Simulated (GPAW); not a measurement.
Al:

```xyz
1
Lattice="0.0000 2.0248 2.0248 2.0248 0.0000 2.0248 2.0248 2.0248 0.0000" Properties=species:S:1:pos:R:3 pbc="T T T"
Al    0.0000    0.0000    0.0000
```

- Program: GPAW 26.7.0
- Task: relaxation of cell and atoms
- Functional: RPBE
- Dispersion: D4
- Potentials or basis: the program's PAW data sets (release 1.2.1) made for this functional
- Cutoff: 600 eV
- Basis: pw
- k mesh: 11 × 11 × 11
- Occupations: fermi-dirac, width 0.05 eV
- Spin: no spin polarisation

At the start: pressure -4.8 GPa; volume 16.60 Å³/atom.

Problem. How do energy, volume and symmetry change on relaxing?

Solution. Over 4 steps the energy falls by 15.2 meV/atom and the volume is 15.64 Å³/atom (-5.8 %); space group Fm-3m (No. 225, to 0.05 Å).

The path:
| step | energy change (eV) | largest force (eV/Å) | pressure (GPa) | volume (Å³) |
| --- | --- | --- | --- | --- |
| 1 | 0.0000 | 0.0000 | -4.80 | 16.60 |
| 2 | -0.0088 | 0.0000 | -3.23 | 16.25 |
| 3 | -0.0151 | 0.0000 | 0.25 | 15.60 |
| 4 | -0.0152 | 0.0000 | -0.01 | 15.64 |

Final structure:
```xyz
1
Lattice="0.0000 1.9850 1.9850 1.9850 0.0000 1.9850 1.9850 1.9850 0.0000" Properties=species:S:1:pos:R:3 pbc="T T T"
Al    0.0000    0.0000    0.0000
```

The cell as given is a measured one (16.60 Å³/atom); RPBE+D4 puts the equilibrium volume -5.8 % from it, thermal expansion not counted.

Caveat: the real-space grid changes only in steps as the cell moves; pairwise dispersion overbinds metals, which lowers pressure and volume.

Cost: the RPBE+D4 cell relaxation behind this took 23 s of wall time on one thread of Arm Neoverse V1. The host was shared with other jobs.
